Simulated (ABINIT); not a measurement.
TaAl3:

```
Ta Al
1.0
    -1.92060    1.92060    4.27010
     1.92060   -1.92060    4.27010
     1.92060    1.92060   -4.27010
Ta Al
1 3
Direct
  0.50000 0.50000 0.00000
  0.25000 0.75000 0.50000
  0.75000 0.25000 0.50000
  0.00000 0.00000 0.00000
```

- Program: ABINIT 10.8.3 (patched build)
- Task: relaxation of cell and atoms
- Functional: LDA
- Potentials or basis: JTH PAW LDA v2.0
- Cutoff: 517 eV
- k mesh: 10 × 10 × 10
- Occupations: fermi-dirac, width 0.05 eV
- Spin: no spin polarisation

At the start: pressure -4.8 GPa; volume 15.75 Å³/atom.

**Question.** Where does the relaxation end?

**Answer.** Over 5 steps the energy falls by 8.6 meV/atom and the volume is 15.20 Å³/atom (-3.5 %); space group I4/mmm (No. 139, to 0.05 Å).

Step by step:
| step | energy change (eV) | largest force (eV/Å) | pressure (GPa) | volume (Å³) |
| --- | --- | --- | --- | --- |
| 1 | 0.0000 | 0.0000 | -4.83 | 63.00 |
| 2 | -0.0225 | 0.0000 | -2.93 | 62.08 |
| 3 | -0.0346 | 0.0000 | 0.14 | 60.72 |
| 4 | -0.0346 | 0.0000 | 0.00 | 60.78 |
| 5 | -0.0346 | 0.0000 | 0.00 | 60.78 |

Final structure:
```
Ta Al
1.0
    -1.89753    1.89753    4.22031
     1.89753   -1.89753    4.22031
     1.89753    1.89753   -4.22031
Ta Al
1 3
Direct
  0.50000 0.50000 0.00000
  0.25000 0.75000 0.50000
  0.75000 0.25000 0.50000
  0.00000 0.00000 0.00000
```

The LDA cell relaxation behind this (4 atoms in its input) needed 2.5 min on 4 MPI ranks of Arm Neoverse V2. Launch command: `mpirun --bind-to none -np 4 abinit run.abi > log 2>&1`. The host was shared with other jobs.
